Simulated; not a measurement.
## ThCu2P2 from a semilocal functional to hybrids

```
Th Cu P
1.0
     4.02120    0.00000    0.00000
    -2.01060    3.48246    0.00000
     0.00000    0.00000    6.49089
Th Cu P
1 2 2
Direct
  0.00000 0.00000 0.00000
  0.33333 0.66667 0.63861
  0.66667 0.33333 0.36139
  0.33333 0.66667 0.26788
  0.66667 0.33333 0.73212
```

All runs: unnamed code, plane waves and PAW, scalar-relativistic (no spin–orbit coupling), 6×6×4 k-mesh, Gaussian smearing of 0.05 eV, no spin polarisation. Semilocal reference PBE: gap 0.11 eV, pressure 0.1 GPa. The hybrids carry no U.

(1) Order these functionals by the gap that they give, smallest first.
A. HSE06-type hybrid with an exact-exchange fraction of 0.35
B. r2SCAN0
C. PBE0-type hybrid with an exact-exchange fraction of 0.4
D. r2SCAN0-type hybrid with an exact-exchange fraction of 0.15

(2) What are the full results?

Results:

(1) A (0.57 eV), D (0.78 eV), B (1.15 eV), C (1.62 eV).

(2) 
| functional | gap | pressure (GPa) | cutoff (eV) | core-seconds |
| --- | --- | --- | --- | --- |
| HSE06-type hybrid with an exact-exchange fraction of 0.35 | 0.57 eV | 0.2 | 420 | 230 |
| r2SCAN0-type hybrid with an exact-exchange fraction of 0.15 | 0.78 eV | -0.4 | 500 | 270 |
| r2SCAN0 | 1.15 eV | -0.1 | 500 | 320 |
| PBE0-type hybrid with an exact-exchange fraction of 0.4 | 1.62 eV | 0.2 | 420 | 270 |

In the PBE0 form, going from an exact-exchange fraction of 0.00 to 0.40 opens the gap by 1.51 eV, or 0.38 eV for each tenth. On shared hosts the hybrid runs at the reference's cutoff took roughly 29 to 34 times the core time of the semilocal one on the same mesh, with some more bands.

Caveats: core times come from shared hosts and scatter; gaps are read on a coarse mesh; spin–orbit coupling, left out, matters for gaps this small, and the order of the bands may change along the rows; stress loosely converged.

The gap follows the range of the exact exchange more than its fraction: the HSE06-type hybrid, with a fraction of 0.35, gives only 0.57 eV, below the 0.78 eV of the r2SCAN0-type hybrid with 0.15. The two r2SCAN0 forms open the gap at nearly the same rate per tenth as the PBE0 form, so the semilocal part seems to matter little here. The likely reason is that unscreened exchange keeps its long-range part, which pushes filled and empty states apart almost rigidly, whereas in a narrow-gap solid the electrons screen most of that part away. The 1.62 eV of the PBE0-type hybrid is therefore probably too large.

A gap is chemically reasonable, since Th(IV), Cu(I) and phosphide ions balance in charge, which suggests a valence band of P 3p and Cu 3d character below largely empty Th 6d and 5f states. The spread among the hybrids reflects the choice of exchange and is no error bar on the true gap, which would need a measurement or a quasiparticle calculation to settle.

Hardware used for the timed runs behind this: 8 threads of Arm Neoverse V1. The machines were shared, and the program was a development build.
